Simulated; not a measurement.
SiH8N2F6, one structure, two calculations

Cell: a structure deposited in the COD whose atoms were relaxed with PBE, the cell held.

```cif
data_structure
_symmetry_space_group_name_H-M 'P 1'
_symmetry_Int_Tables_number 1
_cell_length_a 5.8955
_cell_length_b 5.8955
_cell_length_c 9.5990
_cell_angle_alpha 90.000
_cell_angle_beta 90.000
_cell_angle_gamma 120.000
_cell_volume 288.93
loop_
_atom_site_label
_atom_site_type_symbol
_atom_site_fract_x
_atom_site_fract_y
_atom_site_fract_z
_atom_site_occupancy
Si1 Si 0.33333 0.66667 0.24358 1
Si2 Si 0.66667 0.33333 0.74358 1
H3 H 0.57151 0.14302 0.40338 1
H4 H 0.42849 0.57151 0.90338 1
H5 H 0.85698 0.42849 0.40338 1
H6 H 0.42849 0.85698 0.90338 1
H7 H 0.57151 0.42849 0.40338 1
H8 H 0.14302 0.57151 0.90338 1
H9 H 0.80934 0.90467 0.55416 1
H10 H 0.90467 0.80934 0.05416 1
H11 H 0.09533 0.90467 0.55416 1
H12 H 0.19066 0.09533 0.05416 1
H13 H 0.09533 0.19066 0.55416 1
H14 H 0.90467 0.09533 0.05416 1
H15 H 0.66667 0.33333 0.26120 1
H16 H 0.33333 0.66667 0.76120 1
H17 H 0.00000 0.00000 0.69624 1
H18 H 0.00000 0.00000 0.19624 1
N19 N 0.66667 0.33333 0.36824 1
N20 N 0.33333 0.66667 0.86824 1
N21 N 0.00000 0.00000 0.58911 1
N22 N 0.00000 0.00000 0.08911 1
F23 F 0.05833 0.52916 0.14083 1
F24 F 0.52916 0.05833 0.64083 1
F25 F 0.47084 0.52916 0.14083 1
F26 F 0.94167 0.47084 0.64083 1
F27 F 0.47084 0.94167 0.14083 1
F28 F 0.52916 0.47084 0.64083 1
F29 F 0.19555 0.39110 0.34776 1
F30 F 0.80445 0.19555 0.84776 1
F31 F 0.60890 0.80445 0.34776 1
F32 F 0.80445 0.60890 0.84776 1
F33 F 0.19555 0.80445 0.34776 1
F34 F 0.39110 0.19555 0.84776 1
```

Atoms are numbered from 1 in the order listed; like atoms form one site, named after its first atom.

First run. The numbers come from a DFT calculation (PBE, plane waves and PAW, scalar-relativistic, 420 eV cutoff, Γ-centred 4×4×2 k-points, Fermi–Dirac smearing 0.02 eV).

| site | atom | V_zz (10²¹ V/m²) | η |
| --- | --- | --- | --- |
| H3 | 3 | 3.08 | 0.01 |
| H9 | 9 | 3.08 | 0.01 |
| H15 | 15 | 3.15 | 0.00 |
| H17 | 17 | 3.15 | 0.00 |
| N19 | 19 | 0.092 | 0.00 |
| N21 | 21 | 0.14 | 0.00 |
| F23 | 23 | 11.84 | 0.01 |
| F29 | 29 | 11.86 | 0.09 |

Second run. The same atoms and settings, except that the functional is PBEsol.

(1) What does the second run give?

Answers

(1) 

```csv
site,atom,V_zz,η,change of V_zz
H3,3,3.13,0.01,+0.05
H9,9,3.13,0.01,+0.05
H15,15,3.20,0.00,+0.05
H17,17,3.20,0.00,+0.05
N19,19,0.087,0.00,-0.01
N21,21,0.13,0.00,-0.01
F23,23,11.64,0.01,-0.20
F29,29,11.70,0.10,-0.16
```

The largest change of V_zz is on F23, from 11.84 to 11.64. In per cent, |V_zz| changes by +2 on H, -2 to -1 on F (all sites that start above 0.5). Sites with |V_zz| of 0.02 or less aren't listed.

The lattice is static: at room temperature ammonium may turn and average the couplings of its hydrogen. The entry's hydrogen positions were far off; the other atoms hardly move on relaxation.

Of two timed runs behind this (inputs of 34 atoms), the shorter needed 28 s of wall time and the longer 2.8 min, on one thread of Arm Neoverse V1. Launch command: `dft run input.yaml --threads 1 --pin off --max-ram 2560MiB --backend cpu --events-out ev --progress --plain --runs-dir out`. The hosts were shared, so the times are rough. The program was a development build.
